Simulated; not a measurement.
## VO2 under changes of volume

One of the cells (10.281 Å³/atom); the others are scaled copies at fixed shape and fractional positions:

```
V O
1.0
     5.43648    0.00000    0.00000
     0.00000    4.50496    0.00000
    -2.03680    0.00000    5.03763
V O
4 8
Cartesian
  0.8552 0.0190 1.2351
  3.5629 2.2715 1.2837
  2.5445 4.4860 3.8025
  -0.1632 2.2335 3.7540
  1.9734 1.3453 0.5085
  2.4447 3.5978 2.0103
  1.4263 3.1596 4.5291
  0.9550 0.9072 3.0274
  -1.2905 3.5964 4.5386
  3.6718 1.3439 3.0178
  4.6902 0.9086 0.4990
  -0.2721 3.1611 2.0198
```

The cell is a database's computed one.

```yaml
Program: an electronic-structure code
Functional: SVWN5
Potentials_or_basis: built-in PAW
Cutoff: "420 eV (not typed: the program's choice for these potentials)"
k_mesh: 5 × 6 × 5
Occupations: fermi-dirac, width 0.05 eV
Spin: collinear spin, ferromagnetic start
Starting_moments: "[2.0, 2.0, 2.0, 2.0, 0.0, 0.0, 0.0, 0.0, 0.0, 0.0, 0.0, 0.0] μB"
```

| volume (Å³/atom) | energy over the lowest point (meV/atom) | pressure (GPa) | largest force (eV/Å) |
| --- | --- | --- | --- |
| 9.665 | 0.00 | -9.3 | 0.431 |
| 9.870 | 15.25 | -14.2 | 0.403 |
| 10.076 | 36.41 | -18.5 | 0.377 |
| 10.281 | ? | ? | ? |
| 10.487 | 94.00 | -25.8 | 0.360 |
| 10.693 | 129.30 | -28.9 | 0.391 |
| 10.898 | 168.20 | -31.5 | 0.420 |

Problem. What does the run at 10.281 Å³/atom give?

Solution. Energy over the lowest point 62.90 meV/atom; pressure -22.4 GPa; largest force 0.352 eV/Å.

Worked out: A Birch-Murnaghan fit of order 3 (a polynomial in V^(-2/3)) to the other rows has no minimum within the range. It gives 62.80 meV/atom at 10.281 Å³/atom, against the run's 62.90, and -dE/dV = -22.5 GPa, against -22.4.

Energies are extrapolated to zero smearing.

Caveats: the PAW data sets come from PBE, with cores solved anew for the run's functional, which leaves a small shift of forces and pressure.

Run times: 7 timed runs behind this (SVWN5 single point; inputs of 12 atoms) needed 44 to 56 s of wall time each (median 47 s), on 2 threads of Arm Neoverse V1. Launch command: `dft run input.yaml --threads 2 --pin off --max-ram 5120MiB --backend cpu --events-out ev --progress --plain --runs-dir out`. The hosts were shared, and the program was a development build.
